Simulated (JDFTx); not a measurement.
A run of JDFTx 1.7.0 (patched build):

The input bands.in:

```
lattice \
    0.0000000000     2.7907650000     2.7907650000 \
    2.7907650000     0.0000000000     2.7907650000 \
    2.7907650000     2.7907650000     0.0000000000
latt-scale 1.889726124626 1.889726124626 1.889726124626
coords-type Lattice
ion Hg     0.0000000000     0.0000000000     0.0000000000 1
ion S      0.5000000000     0.5000000000     0.5000000000 1

ion-species pseudo/Hg.upf
ion-species pseudo/S.upf
elec-cutoff 40 320
elec-ex-corr mgga-x-r2scan mgga-c-r2scan
elec-smearing Fermi 0.0018374661
elec-n-bands 19
electronic-minimize nIterations 30 energyDiffThreshold 1e-06
davidson-band-ratio 1.3
forces-output-coords Cartesian
include path.kpoints
symmetries none
fix-electron-density run.$VAR

dump-name bands.$VAR
dump End Ecomponents EigStats BandEigs Kpoints Forces
```

path.kpoints

```
kpoint +0.0000000000 +0.0000000000 +0.0000000000 0.020000000000
kpoint +0.0714285714 +0.0000000000 +0.0714285714 0.020000000000
kpoint +0.1428571429 +0.0000000000 +0.1428571429 0.020000000000
kpoint +0.2142857143 +0.0000000000 +0.2142857143 0.020000000000
kpoint +0.2857142857 +0.0000000000 +0.2857142857 0.020000000000
kpoint +0.3571428571 +0.0000000000 +0.3571428571 0.020000000000
kpoint +0.4285714286 +0.0000000000 +0.4285714286 0.020000000000
kpoint +0.5000000000 +0.0000000000 +0.5000000000 0.020000000000
kpoint +0.5000000000 +0.0833333333 +0.5833333333 0.020000000000
kpoint +0.5000000000 +0.1666666667 +0.6666666667 0.020000000000
kpoint +0.5000000000 +0.2500000000 +0.7500000000 0.020000000000
kpoint +0.4375000000 +0.3125000000 +0.7500000000 0.020000000000
kpoint +0.3750000000 +0.3750000000 +0.7500000000 0.020000000000
kpoint +0.3281250000 +0.3281250000 +0.6562500000 0.020000000000
kpoint +0.2812500000 +0.2812500000 +0.5625000000 0.020000000000
kpoint +0.2343750000 +0.2343750000 +0.4687500000 0.020000000000
kpoint +0.1875000000 +0.1875000000 +0.3750000000 0.020000000000
kpoint +0.1406250000 +0.1406250000 +0.2812500000 0.020000000000
kpoint +0.0937500000 +0.0937500000 +0.1875000000 0.020000000000
kpoint +0.0468750000 +0.0468750000 +0.0937500000 0.020000000000
kpoint +0.0000000000 +0.0000000000 +0.0000000000 0.020000000000
kpoint +0.0833333333 +0.0833333333 +0.0833333333 0.020000000000
kpoint +0.1666666667 +0.1666666667 +0.1666666667 0.020000000000
kpoint +0.2500000000 +0.2500000000 +0.2500000000 0.020000000000
kpoint +0.3333333333 +0.3333333333 +0.3333333333 0.020000000000
kpoint +0.4166666667 +0.4166666667 +0.4166666667 0.020000000000
kpoint +0.5000000000 +0.5000000000 +0.5000000000 0.020000000000
kpoint +0.5250000000 +0.4500000000 +0.5250000000 0.020000000000
kpoint +0.5500000000 +0.4000000000 +0.5500000000 0.020000000000
kpoint +0.5750000000 +0.3500000000 +0.5750000000 0.020000000000
kpoint +0.6000000000 +0.3000000000 +0.6000000000 0.020000000000
kpoint +0.6250000000 +0.2500000000 +0.6250000000 0.020000000000
kpoint +0.5625000000 +0.2500000000 +0.6875000000 0.020000000000
kpoint +0.5000000000 +0.2500000000 +0.7500000000 0.020000000000
kpoint +0.5000000000 +0.2916666667 +0.7083333333 0.020000000000
kpoint +0.5000000000 +0.3333333333 +0.6666666667 0.020000000000
kpoint +0.5000000000 +0.3750000000 +0.6250000000 0.020000000000
kpoint +0.5000000000 +0.4166666667 +0.5833333333 0.020000000000
kpoint +0.5000000000 +0.4583333333 +0.5416666667 0.020000000000
kpoint +0.5000000000 +0.5000000000 +0.5000000000 0.020000000000
kpoint +0.4791666667 +0.4791666667 +0.5416666667 0.020000000000
kpoint +0.4583333333 +0.4583333333 +0.5833333333 0.020000000000
kpoint +0.4375000000 +0.4375000000 +0.6250000000 0.020000000000
kpoint +0.4166666667 +0.4166666667 +0.6666666667 0.020000000000
kpoint +0.3958333333 +0.3958333333 +0.7083333333 0.020000000000
kpoint +0.3750000000 +0.3750000000 +0.7500000000 0.020000000000
kpoint +0.6250000000 +0.2500000000 +0.6250000000 0.020000000000
kpoint +0.5833333333 +0.1666666667 +0.5833333333 0.020000000000
kpoint +0.5416666667 +0.0833333333 +0.5416666667 0.020000000000
kpoint +0.5000000000 +0.0000000000 +0.5000000000 0.020000000000
```

Potentials or basis: SG15-PBE-1.2.

The run is started by

```sh
$ jdftx -c 1 -i bands.in -o bands.out
```

Hardware: 1 thread of Arm Neoverse V1, with other jobs on the host.

Task: Estimate the wall time of this run.

Result: Wall time 4.2 min on 1 thread of Arm Neoverse V1 (shared host), peak memory 0.13 GiB. Counts: scf iterations 0, bands 19, plane waves 3546.
